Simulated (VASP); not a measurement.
# TiSi (Amm2) in VASP: a series of runs, part 6 of 6

VASP 6.6.1. The steps go on from the part before.

### Step 87. Equation of state, LDA, 15.12 Å³/atom

The input, INCAR:

```
  PREC = Accurate
  ENCUT = 400
  EDIFF = 1E-6
  ISMEAR = -5
  SIGMA = 0.05
  LREAL = F
  LASPH = T
  NELM = 100
  ALGO = Normal
  ISIF = 2
  LWAVE = F
  LCHARG = F
  GGA = CA
  ADDGRID = F
```

The input, KPOINTS:

```
regular mesh
0
Gamma
  6 8 8
```

The input, POSCAR:

```
TiSi
1.0
    3.8365648028      0.0000000000      0.0000000000
    0.0000000000      1.8245862525      2.1606653579
    0.0000000000     -1.8245862525      2.1606653579
Ti Si
1 1
Direct
    0.0000000000      0.0448360000      0.0448360000
    0.5000000000      0.5566640000      0.5566640000
```

Potentials or basis: VASP PAW LDA potentials, release 64 (Ti_sv, Si).

Launch:

```console
> cat potpaw_LDA.64/Ti_sv/POTCAR potpaw_LDA.64/Si/POTCAR > POTCAR
> mpirun -np 1 vasp_std > vasp.out
```

Wall time 19 s (1 thread of AMD EPYC 7R43 (Zen 3), shared host); peak memory 0.1 GiB.

These settings aren't checked as converged: the numbers below hold their error.

What came out:

```yaml
Free_energy: -15.6633 eV
Pressure: -11.3 GPa
Largest_force: 0.005 eV/Å
Band_gap_on_the_k_mesh: none (metal or under the smearing width)
```

Caveat: tetrahedron occupations give inexact forces and stress in metals.

### Step 88. Equation of state, LDA, 14.24 Å³/atom

Changes to INCAR since step 87:

```diff
@@ -1,5 +1,5 @@
   PREC = Accurate
-  ENCUT = 400
+  ENCUT = 500
   EDIFF = 1E-6
-  ISMEAR = -5
+  ISMEAR = 0
   SIGMA = 0.05
```

KPOINTS is that of step 87.

The input, POSCAR:

```
TiSi
1.0
    3.7605731540      0.0000000000      0.0000000000
    0.0000000000      1.7884462876      2.1178686032
    0.0000000000     -1.7884462876      2.1178686032
Ti Si
1 1
Direct
    0.0000000000      0.0448360000      0.0448360000
    0.5000000000      0.5566640000      0.5566640000
```

Launch:

```console
> cat potpaw_LDA.64/Ti_sv/POTCAR potpaw_LDA.64/Si/POTCAR > POTCAR
> mpirun -np 1 vasp_std > vasp.out
```

It took 17 s on 1 thread of AMD EPYC 7R43 (Zen 3), shared host; peak memory 0.11 GiB.

These settings aren't checked as converged: the numbers below hold their error.

Results:

```
Free energy            : -15.7426 eV
Pressure               : -3.7 GPa
Largest force          : 0.021 eV/Å
Band gap on the k mesh : none (metal or under the smearing width)
```

### Step 89. Equation of state, LDA, 15.12 Å³/atom

INCAR is that of step 88.

KPOINTS is that of step 88.

The input, POSCAR:

```
TiSi
1.0
    3.8365648028      0.0000000000      0.0000000000
    0.0000000000      1.8245862525      2.1606653579
    0.0000000000     -1.8245862525      2.1606653579
Ti Si
1 1
Direct
    0.0000000000      0.0448360000      0.0448360000
    0.5000000000      0.5566640000      0.5566640000
```

Launch:

```console
> cat potpaw_LDA.64/Ti_sv/POTCAR potpaw_LDA.64/Si/POTCAR > POTCAR
> mpirun -np 1 vasp_std > vasp.out
```

Wall time 18 s (1 thread of AMD EPYC 7R43 (Zen 3), shared host); peak memory 0.12 GiB.

These settings aren't checked as converged: the numbers below hold their error.

Results:

```yaml
Free_energy: -15.6599 eV
Pressure: -11.0 GPa
Largest_force: 0.016 eV/Å
Band_gap_on_the_k_mesh: none (metal or under the smearing width)
```

### Step 90. Equation of state, LDA, 14.24 Å³/atom

Changes to INCAR since step 89:

```diff
@@ -1,2 +1,2 @@
-  PREC = Accurate
+  PREC = Low
   ENCUT = 500
```

KPOINTS is that of step 89.

The input, POSCAR:

```
TiSi
1.0
    3.7605731540      0.0000000000      0.0000000000
    0.0000000000      1.7884462876      2.1178686032
    0.0000000000     -1.7884462876      2.1178686032
Ti Si
1 1
Direct
    0.0000000000      0.0448360000      0.0448360000
    0.5000000000      0.5566640000      0.5566640000
```

Potentials or basis: VASP PAW LDA potentials, release 64 (Ti_sv, Si).

Launch:

```console
> cat potpaw_LDA.64/Ti_sv/POTCAR potpaw_LDA.64/Si/POTCAR > POTCAR
> mpirun -np 1 vasp_std > vasp.out
```

It took 11 s on 1 thread of AMD EPYC 7R43 (Zen 3), shared host; peak memory 0.1 GiB.

The run converged, but some of its settings lie outside the range that counts as converged, so its numbers aren't taken as properties of the crystal.

Results:

```yaml
Free_energy: -15.7431 eV
Pressure: -3.7 GPa
Largest_force: 0.017 eV/Å
Band_gap_on_the_k_mesh: none (metal or under the smearing width)
```

### Step 91. Equation of state, LDA, 15.12 Å³/atom

INCAR is that of step 90.

KPOINTS is that of step 90.

The input, POSCAR:

```
TiSi
1.0
    3.8365648028      0.0000000000      0.0000000000
    0.0000000000      1.8245862525      2.1606653579
    0.0000000000     -1.8245862525      2.1606653579
Ti Si
1 1
Direct
    0.0000000000      0.0448360000      0.0448360000
    0.5000000000      0.5566640000      0.5566640000
```

Launch:

```console
> cat potpaw_LDA.64/Ti_sv/POTCAR potpaw_LDA.64/Si/POTCAR > POTCAR
> mpirun -np 1 vasp_std > vasp.out
```

Wall time 9.2 s (1 thread of AMD EPYC 7R43 (Zen 3), shared host); peak memory 0.1 GiB.

The run converged, but some of its settings lie outside the range that counts as converged, so its numbers aren't taken as properties of the crystal.

Results:

- Free energy: -15.6606 eV
- Pressure: -11.0 GPa
- Largest force: 0.007 eV/Å
- Band gap on the k mesh: none (metal or under the smearing width)

### Step 92. Equation of state, LDA, 14.24 Å³/atom

Changes to INCAR since step 91:

```diff
@@ -1,2 +1,2 @@
-  PREC = Low
+  PREC = Normal
   ENCUT = 500
```

KPOINTS is that of step 91.

The input, POSCAR:

```
TiSi
1.0
    3.7605731540      0.0000000000      0.0000000000
    0.0000000000      1.7884462876      2.1178686032
    0.0000000000     -1.7884462876      2.1178686032
Ti Si
1 1
Direct
    0.0000000000      0.0448360000      0.0448360000
    0.5000000000      0.5566640000      0.5566640000
```

Launch:

```console
> cat potpaw_LDA.64/Ti_sv/POTCAR potpaw_LDA.64/Si/POTCAR > POTCAR
> mpirun -np 1 vasp_std > vasp.out
```

Run time: 8.9 s. Hardware: 1 thread of AMD EPYC 7R43 (Zen 3), shared host; peak memory 0.1 GiB.

These settings aren't checked as converged: the numbers below hold their error.

What came out:

```
Free energy            : -15.7426 eV
Pressure               : -3.7 GPa
Largest force          : 0.021 eV/Å
Band gap on the k mesh : none (metal or under the smearing width)
```

### Step 93. Equation of state, LDA, 15.12 Å³/atom

INCAR is that of step 92.

KPOINTS is that of step 92.

The input, POSCAR:

```
TiSi
1.0
    3.8365648028      0.0000000000      0.0000000000
    0.0000000000      1.8245862525      2.1606653579
    0.0000000000     -1.8245862525      2.1606653579
Ti Si
1 1
Direct
    0.0000000000      0.0448360000      0.0448360000
    0.5000000000      0.5566640000      0.5566640000
```

Potentials or basis: VASP PAW LDA potentials, release 64 (Ti_sv, Si).

Launch:

```console
> cat potpaw_LDA.64/Ti_sv/POTCAR potpaw_LDA.64/Si/POTCAR > POTCAR
> mpirun -np 1 vasp_std > vasp.out
```

It took 9.3 s on 1 thread of AMD EPYC 7R43 (Zen 3), shared host; peak memory 0.1 GiB.

The run converged, but some of its settings lie outside the range that counts as converged, so its numbers aren't taken as properties of the crystal.

What came out:

| Item | Value |
| --- | --- |
| Free energy | -15.6599 eV |
| Pressure | -11.0 GPa |
| Largest force | 0.016 eV/Å |
| Band gap on the k mesh | none (metal or under the smearing width) |

### Step 94. Equation of state, LDA, 14.24 Å³/atom

Changes to INCAR since step 93:

```diff
@@ -1,2 +1,2 @@
-  PREC = Normal
+  PREC = Accurate
   ENCUT = 500
@@ -5,3 +5,3 @@
   SIGMA = 0.05
-  LREAL = F
+  LREAL = Auto
   LASPH = T
```

KPOINTS is that of step 93.

The input, POSCAR:

```
TiSi
1.0
    3.7605731540      0.0000000000      0.0000000000
    0.0000000000      1.7884462876      2.1178686032
    0.0000000000     -1.7884462876      2.1178686032
Ti Si
1 1
Direct
    0.0000000000      0.0448360000      0.0448360000
    0.5000000000      0.5566640000      0.5566640000
```

Launch:

```console
> cat potpaw_LDA.64/Ti_sv/POTCAR potpaw_LDA.64/Si/POTCAR > POTCAR
> mpirun -np 1 vasp_std > vasp.out
```

Run time: 23 s. Hardware: 1 thread of AMD EPYC 7R43 (Zen 3), shared host; peak memory 0.1 GiB.

The run converged, but some of its settings lie outside the range that counts as converged, so its numbers aren't taken as properties of the crystal.

What came out:

```yaml
Free_energy: -15.7442 eV
Pressure: -3.6 GPa
Largest_force: 0.025 eV/Å
Band_gap_on_the_k_mesh: none (metal or under the smearing width)
```

### Step 95. Equation of state, LDA, 15.12 Å³/atom

INCAR is that of step 94.

KPOINTS is that of step 94.

The input, POSCAR:

```
TiSi
1.0
    3.8365648028      0.0000000000      0.0000000000
    0.0000000000      1.8245862525      2.1606653579
    0.0000000000     -1.8245862525      2.1606653579
Ti Si
1 1
Direct
    0.0000000000      0.0448360000      0.0448360000
    0.5000000000      0.5566640000      0.5566640000
```

Launch:

```console
> cat potpaw_LDA.64/Ti_sv/POTCAR potpaw_LDA.64/Si/POTCAR > POTCAR
> mpirun -np 1 vasp_std > vasp.out
```

Wall time 37 s (1 thread of AMD EPYC 7R43 (Zen 3), shared host); peak memory 0.11 GiB.

These settings aren't checked as converged: the numbers below hold their error.

Results:

| Property | Result |
| --- | --- |
| Free energy | -15.6616 eV |
| Pressure | -11.1 GPa |
| Largest force | 0.019 eV/Å |
| Band gap on the k mesh | none (metal or under the smearing width) |

### Step 96. Equation of state, LDA, 14.24 Å³/atom

Changes to INCAR since step 95:

```diff
@@ -2,6 +2,6 @@
   ENCUT = 500
-  EDIFF = 1E-6
+  EDIFF = 1E-4
   ISMEAR = 0
   SIGMA = 0.05
-  LREAL = Auto
+  LREAL = F
   LASPH = T
```

KPOINTS is that of step 95.

The input, POSCAR:

```
TiSi
1.0
    3.7605731540      0.0000000000      0.0000000000
    0.0000000000      1.7884462876      2.1178686032
    0.0000000000     -1.7884462876      2.1178686032
Ti Si
1 1
Direct
    0.0000000000      0.0448360000      0.0448360000
    0.5000000000      0.5566640000      0.5566640000
```

Potentials or basis: VASP PAW LDA potentials, release 64 (Ti_sv, Si).

Launch:

```console
> cat potpaw_LDA.64/Ti_sv/POTCAR potpaw_LDA.64/Si/POTCAR > POTCAR
> mpirun -np 1 vasp_std > vasp.out
```

It took 13 s on 1 thread of AMD EPYC 7R43 (Zen 3), shared host; peak memory 0.11 GiB.

These settings aren't checked as converged: the numbers below hold their error.

Results:

| Quantity | Value |
| --- | --- |
| Free energy | -15.7426 eV |
| Pressure | -4.0 GPa |
| Largest force | 0.021 eV/Å |
| Band gap on the k mesh | none (metal or under the smearing width) |

### Step 97. Equation of state, LDA, 15.12 Å³/atom

INCAR is that of step 96.

KPOINTS is that of step 96.

The input, POSCAR:

```
TiSi
1.0
    3.8365648028      0.0000000000      0.0000000000
    0.0000000000      1.8245862525      2.1606653579
    0.0000000000     -1.8245862525      2.1606653579
Ti Si
1 1
Direct
    0.0000000000      0.0448360000      0.0448360000
    0.5000000000      0.5566640000      0.5566640000
```

Launch:

```console
> cat potpaw_LDA.64/Ti_sv/POTCAR potpaw_LDA.64/Si/POTCAR > POTCAR
> mpirun -np 1 vasp_std > vasp.out
```

It took 20 s on 1 thread of AMD EPYC 7R43 (Zen 3), shared host; peak memory 0.12 GiB.

These settings aren't checked as converged: the numbers below hold their error.

What came out:

* Free energy: -15.6599 eV
* Pressure: -11.2 GPa
* Largest force: 0.016 eV/Å
* Band gap on the k mesh: none (metal or under the smearing width)

### Step 98. Equation of state, LDA, 14.24 Å³/atom

Changes to INCAR since step 97:

```diff
@@ -1,4 +1,4 @@
   PREC = Accurate
-  ENCUT = 500
-  EDIFF = 1E-4
+  ENCUT = 400
+  EDIFF = 1E-6
   ISMEAR = 0
```

The input, KPOINTS:

```
regular mesh
0
Gamma
  7 10 10
```

The input, POSCAR:

```
TiSi
1.0
    3.7605731540      0.0000000000      0.0000000000
    0.0000000000      1.7884462876      2.1178686032
    0.0000000000     -1.7884462876      2.1178686032
Ti Si
1 1
Direct
    0.0000000000      0.0448360000      0.0448360000
    0.5000000000      0.5566640000      0.5566640000
```

Launch:

```console
> cat potpaw_LDA.64/Ti_sv/POTCAR potpaw_LDA.64/Si/POTCAR > POTCAR
> mpirun -np 1 vasp_std > vasp.out
```

Wall time 21 s (1 thread of AMD EPYC 7R43 (Zen 3), shared host); peak memory 0.11 GiB.

The run converged, but some of its settings lie outside the range that counts as converged, so its numbers aren't taken as properties of the crystal.

Results:

* Free energy: -15.7522 eV
* Pressure: -4.2 GPa
* Largest force: 0.043 eV/Å
* Band gap on the k mesh: none (metal or under the smearing width)

### Step 99. Equation of state, LDA, 15.12 Å³/atom

INCAR is that of step 98.

KPOINTS is that of step 98.

The input, POSCAR:

```
TiSi
1.0
    3.8365648028      0.0000000000      0.0000000000
    0.0000000000      1.8245862525      2.1606653579
    0.0000000000     -1.8245862525      2.1606653579
Ti Si
1 1
Direct
    0.0000000000      0.0448360000      0.0448360000
    0.5000000000      0.5566640000      0.5566640000
```

Potentials or basis: VASP PAW LDA potentials, release 64 (Ti_sv, Si).

Launch:

```console
> cat potpaw_LDA.64/Ti_sv/POTCAR potpaw_LDA.64/Si/POTCAR > POTCAR
> mpirun -np 1 vasp_std > vasp.out
```

Run time: 21 s. Hardware: 1 thread of AMD EPYC 7R43 (Zen 3), shared host; peak memory 0.11 GiB.

These settings aren't checked as converged: the numbers below hold their error.

Results:

* Free energy: -15.6682 eV
* Pressure: -11.6 GPa
* Largest force: 0.025 eV/Å
* Band gap on the k mesh: none (metal or under the smearing width)

### Step 100. Equation of state, LDA, 14.24 Å³/atom

Changes to INCAR since step 99:

```diff
@@ -1,3 +1,3 @@
   PREC = Accurate
-  ENCUT = 400
+  ENCUT = 600
   EDIFF = 1E-6
```

The input, KPOINTS:

```
regular mesh
0
Gamma
  6 8 8
```

The input, POSCAR:

```
TiSi
1.0
    3.7605731540      0.0000000000      0.0000000000
    0.0000000000      1.7884462876      2.1178686032
    0.0000000000     -1.7884462876      2.1178686032
Ti Si
1 1
Direct
    0.0000000000      0.0448360000      0.0448360000
    0.5000000000      0.5566640000      0.5566640000
```

Launch:

```console
> cat potpaw_LDA.64/Ti_sv/POTCAR potpaw_LDA.64/Si/POTCAR > POTCAR
> mpirun -np 1 vasp_std > vasp.out
```

Run time: 26 s. Hardware: 1 thread of AMD EPYC 7R43 (Zen 3), shared host; peak memory 0.13 GiB.

These settings aren't checked as converged: the numbers below hold their error.

What came out:

```yaml
Free_energy: -15.7426 eV
Pressure: -3.7 GPa
Largest_force: 0.021 eV/Å
Band_gap_on_the_k_mesh: none (metal or under the smearing width)
```

### Step 101. Equation of state, LDA, 15.12 Å³/atom

INCAR is that of step 100.

KPOINTS is that of step 100.

The input, POSCAR:

```
TiSi
1.0
    3.8365648028      0.0000000000      0.0000000000
    0.0000000000      1.8245862525      2.1606653579
    0.0000000000     -1.8245862525      2.1606653579
Ti Si
1 1
Direct
    0.0000000000      0.0448360000      0.0448360000
    0.5000000000      0.5566640000      0.5566640000
```

Launch:

```console
> cat potpaw_LDA.64/Ti_sv/POTCAR potpaw_LDA.64/Si/POTCAR > POTCAR
> mpirun -np 1 vasp_std > vasp.out
```

Wall time 25 s (1 thread of AMD EPYC 7R43 (Zen 3), shared host); peak memory 0.13 GiB.

The run converged, but some of its settings lie outside the range that counts as converged, so its numbers aren't taken as properties of the crystal.

Results:

```
Free energy            : -15.6598 eV
Pressure               : -11.0 GPa
Largest force          : 0.016 eV/Å
Band gap on the k mesh : none (metal or under the smearing width)
```

### Step 102. Equation of state, LDA, 14.24 Å³/atom

Changes to INCAR since step 101:

```diff
@@ -1,3 +1,3 @@
   PREC = Accurate
-  ENCUT = 600
+  ENCUT = 500
   EDIFF = 1E-6
```

The input, KPOINTS:

```
regular mesh
0
Gamma
  7 10 10
```

The input, POSCAR:

```
TiSi
1.0
    3.7605731540      0.0000000000      0.0000000000
    0.0000000000      1.7884462876      2.1178686032
    0.0000000000     -1.7884462876      2.1178686032
Ti Si
1 1
Direct
    0.0000000000      0.0448360000      0.0448360000
    0.5000000000      0.5566640000      0.5566640000
```

Potentials or basis: VASP PAW LDA potentials, release 64 (Ti_sv, Si).

Launch:

```console
> cat potpaw_LDA.64/Ti_sv/POTCAR potpaw_LDA.64/Si/POTCAR > POTCAR
> mpirun -np 1 vasp_std > vasp.out
```

Wall time 20 s (1 thread of AMD EPYC 7R43 (Zen 3), shared host); peak memory 0.12 GiB.

The run converged, but some of its settings lie outside the range that counts as converged, so its numbers aren't taken as properties of the crystal.

Results:

- Free energy: -15.7562 eV
- Pressure: -3.9 GPa
- Largest force: 0.044 eV/Å
- Band gap on the k mesh: none (metal or under the smearing width)

### Step 103. Equation of state, LDA, 15.12 Å³/atom

INCAR is that of step 102.

KPOINTS is that of step 102.

The input, POSCAR:

```
TiSi
1.0
    3.8365648028      0.0000000000      0.0000000000
    0.0000000000      1.8245862525      2.1606653579
    0.0000000000     -1.8245862525      2.1606653579
Ti Si
1 1
Direct
    0.0000000000      0.0448360000      0.0448360000
    0.5000000000      0.5566640000      0.5566640000
```

Launch:

```console
> cat potpaw_LDA.64/Ti_sv/POTCAR potpaw_LDA.64/Si/POTCAR > POTCAR
> mpirun -np 1 vasp_std > vasp.out
```

Wall time 28 s (1 thread of AMD EPYC 7R43 (Zen 3), shared host); peak memory 0.13 GiB.

These settings aren't checked as converged: the numbers below hold their error.

Results:

```
Free energy            : -15.6714 eV
Pressure               : -11.3 GPa
Largest force          : 0.025 eV/Å
Band gap on the k mesh : none (metal or under the smearing width)
```
